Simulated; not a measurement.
A relaxation computed with an electronic-structure code, from input to last step.

```yaml
crystal:
  lattice:
    - [2.5983140024, 0.0, 0.0]
    - [0.0, 2.5983140024, 0.0]
    - [0.0, 0.0, 3.6865829577]
  atoms:
    - { symbol: Fe, position: [0.0, 0.0, 0.0], spin: 2.93 }
    - { symbol: Ni, position: [0.5, 0.5, 0.5], spin: 0.75 }
basis:
  ecutwfc: 420
kpoints:
  mp_grid: { grid: [16, 16, 12] }
hamiltonian:
  xc: pbe
scf:
  occupations: { method: gaussian, width: 0.1 }
output:
  forces: true
  stress: true
  eigenvalues: true
  populations: true
magnetization:
  spin_polarized: true
relax:
  adjacent_minimum: "off"
  f_tol: 0.01
  max_steps: 30
  cell: { stress_tol: 0.1, fix: [volume] }
```

```bash
dft run input.yaml --threads 1 --pin off --max-ram 2560MiB --backend cpu --events-out ev --progress --plain --runs-dir out
```

Method: DFT PBE, scalar-relativistic, plane waves, PAW.

The volume is held at 1.1 times that of the relaxed cell.

Of 4 frames 3 are shown, positions in Å and forces in eV/Å; the SCF threshold varies from step to step. Steps run on the plane waves of an earlier cell, with a Pulay correction in the pressure. The basis is chosen afresh for the last frame, the zero of the energies, and at times for earlier ones too; energy and pressure step there, also at an unchanged geometry.

```xyz
2
Lattice="2.5983 0.0000 0.0000 0.0000 2.5983 0.0000 0.0000 0.0000 3.6866" Properties=species:S:1:pos:R:3:forces:R:3 pbc="T T T" step=1 free_energy_over_end_meV_per_atom=0.02 pressure_GPa=-14.20
Fe    0.0000    0.0000    0.0000    0.0000    0.0000    0.0000
Ni    1.2992    1.2992    1.8433    0.0000    0.0000    0.0000
2
Lattice="2.5993 0.0000 0.0000 0.0000 2.5993 0.0000 0.0000 0.0000 3.6837" Properties=species:S:1:pos:R:3:forces:R:3 pbc="T T T" step=2 free_energy_over_end_meV_per_atom=0.01 pressure_GPa=-14.20
Fe    0.0000    0.0000    0.0000    0.0000    0.0000    0.0000
Ni    1.2997    1.2997    1.8419    0.0000    0.0000    0.0000
2
Lattice="2.6008 0.0000 0.0000 0.0000 2.6008 0.0000 0.0000 0.0000 3.6796" Properties=species:S:1:pos:R:3:forces:R:3 pbc="T T T" step=4 free_energy_over_end_meV_per_atom=0.00 pressure_GPa=-14.19
Fe    0.0000    0.0000    0.0000    0.0000    0.0000    0.0000
Ni    1.3004    1.3004    1.8398    0.0000    0.0000    0.0000
```

It took 110 s on 1 thread of Arm Neoverse V1, on a shared host, peak memory 0.57 GiB.

Only parallel moments were tried here.